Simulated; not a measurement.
Structure: CaSnF6 (Fm-3m) from a database of computed structures, at its r2SCAN minimum. Ca has 6 F at 2.24 Å; Sn has 6 F at 1.97 Å; F has 1 Sn at 1.97 Å and 1 Ca at 2.24 Å.

Space group Fm-3m (No. 225). a = 8.427 Å, b = 8.427 Å, c = 8.427 Å, α = 90.00°, β = 90.00°, γ = 90.00°
```json
{"atom": "Ca", "site": "4a", "symmetry": "m-3m", "x": "0.0000", "y": "0.0000", "z": "0.0000"}
{"atom": "Sn", "site": "4b", "symmetry": "m-3m", "x": "0.5000", "y": "0.0000", "z": "0.0000"}
{"atom": "F", "site": "24e", "symmetry": "4m.m", "x": "0.0000", "y": "0.0000", "z": "0.7336"}
```

4 runs of the program on this cell differ in the functional (and in the settings that go with it). Levels are in eV from each run's valence top; v1 is the last filled band, c1 the first empty one.

Run A, mean stress +3.0 GPa (compression positive):
```tsv
point	v2	v1	c1	c2
Γ	0.00	0.00	5.80	9.71
X	-0.48	0.00	6.46	9.60
U	-0.32	-0.08	6.63	9.63
```

Run B, mean stress +0.2 GPa (compression positive):
```tsv
point	v2	v1	c1	c2
Γ	0.00	0.00	8.87	12.79
X	-0.48	0.00	9.71	12.72
U	-0.32	-0.08	9.89	12.88
```

Run C, mean stress +0.2 GPa (compression positive):
```tsv
point	v2	v1	c1	c2
Γ	0.00	0.00	8.09	12.00
X	-0.48	0.00	8.92	11.94
U	-0.32	-0.08	9.10	12.09
```

Run D, mean stress 0.0 GPa (compression positive):
```tsv
point	v2	v1	c1	c2
Γ	0.00	0.00	6.67	10.54
X	-0.47	0.00	7.39	10.47
U	-0.31	-0.08	7.56	10.49
```

Task: Match the runs to PBE, r2SCAN, HSE06, PBE0.

Result: A is PBE, B is PBE0, C is HSE06, D is r2SCAN. In order of the gap: PBE 5.80, r2SCAN 6.67, HSE06 8.09, PBE0 8.87 eV.

Spin-unpolarised throughout; all numbers are computed.

Spin-orbit coupling is left out.

The stress of a hybrid is loosely converged in these runs.

The meshes of the hybrids are coarse, so their gaps aren't converged to the digits shown.

For some runs the program warns that the potential is rough where the density is thin, which bears on empty states near the vacuum.

Wall time of the runs with 8 atoms in the input: PBE band structure, 4 s; r2SCAN single point, 7.1 s; PBE relaxation, 11 s; r2SCAN relaxation, 25 s; PBE0 single point, 73 s; HSE06 single point, 76 s. They ran on 4 threads of Arm Neoverse V1. Launch command: `dft run input.yaml --threads 4 --pin off --max-ram 5529MiB --backend cpu --events-out ev --progress --plain --runs-dir out`. The times give a sense of scale, and aren't a controlled comparison. The hosts were shared, so the times are rough. The program was a development build.
